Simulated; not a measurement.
An input and the part of its output that reports the observables at the nuclei.

The cell is a computed structure from the Materials Project (it need not be an observed phase), taken as it stands.

```yaml
crystal:
  lattice:
    - [7.89294496, 0.0, 0.0]
    - [0.0, 7.89294496, 0.0]
    - [0.0, 0.0, 5.78949022]
  atoms:
    - { symbol: Rb, position: [0.19348177, 0.69348177, 0.5] }
    - { symbol: Rb, position: [0.69348177, 0.80651823, 0.5] }
    - { symbol: Rb, position: [0.30651823, 0.19348177, 0.5] }
    - { symbol: Rb, position: [0.80651823, 0.30651823, 0.5] }
    - { symbol: Rb, position: [0.5, 0.5, 0.0] }
    - { symbol: Rb, position: [0.0, 0.0, 0.0] }
    - { symbol: Si, position: [0.0, 0.5, 0.0] }
    - { symbol: Si, position: [0.5, 0.0, 0.0] }
    - { symbol: F, position: [0.39288415, 0.89288415, 0.7910883] }
    - { symbol: F, position: [0.60711585, 0.10711585, 0.7910883] }
    - { symbol: F, position: [0.10711585, 0.39288415, 0.7910883] }
    - { symbol: F, position: [0.89288415, 0.60711585, 0.7910883] }
    - { symbol: F, position: [0.39288415, 0.89288415, 0.2089117] }
    - { symbol: F, position: [0.89288415, 0.60711585, 0.2089117] }
    - { symbol: F, position: [0.10711585, 0.39288415, 0.2089117] }
    - { symbol: F, position: [0.60711585, 0.10711585, 0.2089117] }
    - { symbol: F, position: [0.0, 0.0, 0.5] }
    - { symbol: F, position: [0.5, 0.5, 0.5] }
    - { symbol: F, position: [0.8478586, 0.3478586, 0.0] }
    - { symbol: F, position: [0.3478586, 0.1521414, 0.0] }
    - { symbol: F, position: [0.6521414, 0.8478586, 0.0] }
    - { symbol: F, position: [0.1521414, 0.6521414, 0.0] }
kpoints:
  mp_grid: { grid: [3, 3, 4] }
scf:
  occupations: { method: fermi_dirac, width: 0.02 }
hamiltonian:
  xc: r2scan
  pseudopotentials: { kind: paw }
output:
  forces: true
  stress: true
  populations: true
  efg: { quadrupole_moments_barn: { Rb: 0.1335 }, contact_densities: true }
```

```sh
dft run input.yaml --threads 1 --pin off --max-ram 2560MiB --backend cpu --events-out ev --progress --plain --runs-dir out
```

Of the output, the block on the nuclei alone is shown; the set-up, the SCF iterations, energies, forces and stress are cut. One atom of each set with nearly equal values is shown.

```
--- PAW observables at the nuclei: V_zz in 10²¹ V/m², potentials from the cell's mean, atoms counted from 1 ---
  atom   1  Rb V_zz =    -1.020818   η = 0.6841   by run symmetry: allowed   C_q = -3.2952 MHz
            electrostatic potential = -5305.207157 V   contact ρ = 361685.487706 e/Å³
  atom   5  Rb V_zz =    -2.905395   η = 0.0000   by run symmetry: allowed   C_q = -9.3787 MHz
            electrostatic potential = -5304.722557 V   contact ρ = 361684.913312 e/Å³
  atom   7  Si V_zz =    +0.190089   η = 0.8152   by run symmetry: allowed
            electrostatic potential = -1353.222629 V   contact ρ = 12776.997872 e/Å³
  atom   9  F  V_zz =   +11.470993   η = 0.0739   by run symmetry: allowed
            electrostatic potential = -736.579458 V   contact ρ = 3119.647406 e/Å³
  atom  17  F  V_zz =    +0.381792   η = 0.0000   by run symmetry: allowed
            electrostatic potential = -738.943745 V   contact ρ = 3120.050268 e/Å³
  atom  19  F  V_zz =   +10.883889   η = 0.0220   by run symmetry: allowed
            electrostatic potential = -736.575859 V   contact ρ = 3119.763109 e/Å³
```

Without spin–orbit coupling (the program notes it for Rb) the gradients can shift by some per cent, and by up to a factor of two, as the program warns.

A run of the calculation behind this (22 atoms in its input) took 66 s (wall time) on one thread of Intel Xeon Platinum 8488C (Sapphire Rapids). The host was shared with other jobs. The program was a development build.
